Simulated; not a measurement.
# BaS: Ni on a Ba site

Computed with an electronic-structure code, DFT PBE, scalar-relativistic, plane waves, PAW. (420 eV cutoff, 2×2×2 k-mesh, shifted by half a step, Gaussian smearing of 0.01 eV, collinear spin)

Host crystal, relaxed:

```xyz
2
Lattice="0.0000 3.2143 3.2143 3.2143 0.0000 3.2143 3.2143 3.2143 0.0000" Properties=species:S:1:pos:R:3 pbc="T T T"
Ba    0.0000    0.0000    0.0000
S     3.2143    3.2143    3.2143
```

Supercell of 32 atoms, rows in host cell vectors: 1 -3 1; 1 1 1; -3 1 1. Atoms relax at the host's cell, keeping the symmetry that the supercell leaves at the site. The cell is small, so energies carry finite-size errors of tenths of an eV. The host's Kohn–Sham gap is 2.23 eV. Atoms are taken from and returned to the elements' standard states. Charged cells are corrected for image charges with the computed static dielectric tensor (mean 15.3) and aligned with the host's potential at far atoms (alignment terms reach 0.42 eV; the program doubts the alignment in some charges, where it is up to 0.42 eV). No band-filling term is added, and the Fermi level counts from the host's valence band top.

Spin-orbit coupling is left out, which matters for the bands and energies of heavy elements.

Defect: Ni on a Ba site set at (0.000, 0.000, 0.000) of the host cell. Before relaxation its nearest neighbours are 6 S at 3.21 Å.

```json
{"charge": "+1", "E_f at the valence band top (eV)": "6.69", "over the neutral state (eV)": "-0.21", "moment (μB)": "1.00", "largest move (Å)": "0.49", "atoms near the site": "6 S at 2.72 Å"}
{"charge": "0", "E_f at the valence band top (eV)": "6.90", "over the neutral state (eV)": "0.00", "moment (μB)": "2.00", "largest move (Å)": "0.27", "atoms near the site": "6 S at 2.95 Å"}
{"charge": "-1", "E_f at the valence band top (eV)": "8.40", "over the neutral state (eV)": "1.50", "moment (μB)": "1.00", "largest move (Å)": "0.07", "atoms near the site": "6 S at 3.17 Å"}
```

Among the charges computed the stable one is +1 at the valence band top, changing to 0 at 0.21 eV, changing to -1 at 1.50 eV. In charge +1, -1 the cell has partly filled bands: a level of the defect may be part filled, the carrier may sit in the host's bands, or levels may cross between the k points, so transitions that involve it are doubtful. Without the alignment that the program doubts, the level (+1/0) would lie at -0.21 eV, outside the gap, so these runs don't decide whether the defect changes charge there.

Time and hardware: 7 of the runs behind this took 3.5 s to 3.4 min of wall time each (median 25 s), on 1 to 10 threads of various Arm Neoverse and Intel Xeon processors (where recorded). Among them: PBE single point, 7.5 s on 4 threads; PBE relaxation (3 runs), 1.7 to 3.4 min each on 4 threads. Launch command of the longest: `dft run input.yaml --threads 4 --pin off --max-ram 6144MiB --backend cpu --events-out ev --progress --plain --runs-dir out`. This isn't a like-for-like benchmark. Some machines were shared, and the program was a development build.
